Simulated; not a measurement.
## How much do the gradients of SiH3F depend on the method?

Cell: a computed structure from the Materials Project (it need not be an observed phase).

Space group P2_1/c (No. 14); a = 4.8659, b = 7.9941, c = 8.6502 Å, β = 115.07°.

| site | Wyckoff | site symmetry | x | y | z |
| --- | --- | --- | --- | --- | --- |
| Si | 4e | 1 | 0.8953 | 0.7698 | 0.0909 |
| H5 | 4e | 1 | 0.2151 | 0.7816 | 0.2198 |
| H9 | 4e | 1 | 0.6875 | 0.8813 | 0.1284 |
| H13 | 4e | 1 | 0.7864 | 0.9061 | 0.5613 |
| F | 4e | 1 | 0.8906 | 0.8344 | 0.9093 |

One atom of each set is listed.

First run. Method: Kohn–Sham DFT, PBE, plane waves and PAW, scalar-relativistic, 420 eV cutoff, Γ-centred 7×4×4 k-points, Fermi–Dirac smearing 0.05 eV.

| site | V_zz (10²¹ V/m²) | η |
| --- | --- | --- |
| Si | 8.23 | 0.05 |
| H5 | 1.38 | 0.04 |
| H9 | 1.38 | 0.03 |
| H13 | 1.36 | 0.04 |
| F | 12.19 | 0.03 |

Second run. The same atoms and settings, except that the gradients are read without the response of the frozen cores to their surroundings (frozen_core: stored), which the first run includes.

Q: What does the second run give?

A: 

| site | V_zz | η | change of V_zz |
| --- | --- | --- | --- |
| Si | 8.00 | 0.05 | -0.23 |
| H5 | 1.38 | 0.04 | 0.00 |
| H9 | 1.37 | 0.03 | -0.01 |
| H13 | 1.36 | 0.04 | 0.00 |
| F | 12.48 | 0.03 | +0.29 |

The largest change of V_zz is on F, from 12.19 to 12.48. In per cent, |V_zz| changes by -3 on Si, 0 on H, +2 on F (all sites that start above 0.5).

Time and hardware: of two timed runs behind this (inputs of 20 atoms), the shorter needed 43 s of wall time and the longer 47 s, on one thread of Intel Xeon Platinum 8488C (Sapphire Rapids). Launch command: `dft run input.yaml --threads 1 --pin off --max-ram 2560MiB --backend cpu --events-out ev --progress --plain --runs-dir out`. The hosts were shared with other jobs. The program was a development build.
